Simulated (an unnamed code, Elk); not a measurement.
## What spin–orbit coupling does to the bands of LiCl

```
CELL_PARAMETERS angstrom
0.00000 2.56476 2.56476
2.56476 0.00000 2.56476
2.56476 2.56476 0.00000
ATOMIC_POSITIONS crystal
Li 0.00000 0.00000 0.00000
Cl 0.50000 0.50000 0.50000
```

Atoms are numbered in the order listed.

The conventional cell has a = 5.130 Å, b = 5.130 Å, c = 5.130 Å, α = 90.00°, β = 90.00°, γ = 90.00°. Li (atom 1) has 6 Cl at 2.56 Å as nearest neighbours. Around Cl (atom 2) lie 6 Li at 2.56 Å.

The cell is COD entry 1011314, as deposited and not checked against the literature; nothing was relaxed. It is an old determination, and later ones may differ.

Levels of theory: DFT, PBE, all-electron APW+lo, Dirac cores, scalar-relativistic bands (Elk 11.2.3 with local patches); DFT, PBE, all-electron APW+lo, Dirac cores, scalar-relativistic bands with second-variational spin-orbit coupling (Elk 11.2.3 with local patches).

Sampling and basis: a Γ-centred 9×9×9 k mesh, Fermi–Dirac smearing of 0.0272 eV, R·Kmax = 8 on the mean sphere radius, lmax = 10, no spin polarisation; Elk's stock basis has no local orbital for empty d or f shells, so empty levels can lie too high; the unnamed code's LAPW agrees with Elk's plain run of this crystal within 0.15 eV in the gap (where the two part, Elk's levels and gaps are left out).

Levels between -4 and 3 eV, each run counted from its own valence-band top. Scalar levels are listed once for both spins; with the coupling every spinor state is counted. Levels near the edges of the range can cross them.

Problem. At Γ (0.000, 0.000, 0.000) the scalar-relativistic levels are 0.00 (×3). What are they with spin–orbit coupling?

Solution. -0.13 (×2), 0.00 (×4).

Problem. At X (0.500, 0.000, 0.500) the scalar-relativistic levels are -2.88, -1.10 (×2). What are they with spin–orbit coupling?

Solution. -2.93 (×2), -1.18 (×2), -1.10 (×2).

Problem. Without the coupling the gap is 6.34 eV, direct at Γ. And with it?

Solution. 6.30 eV, direct at Γ.

Wall time with 2 atoms in the input: unnamed code, 3.5 s, on one thread (processor not recorded). The unnamed code was a development build.
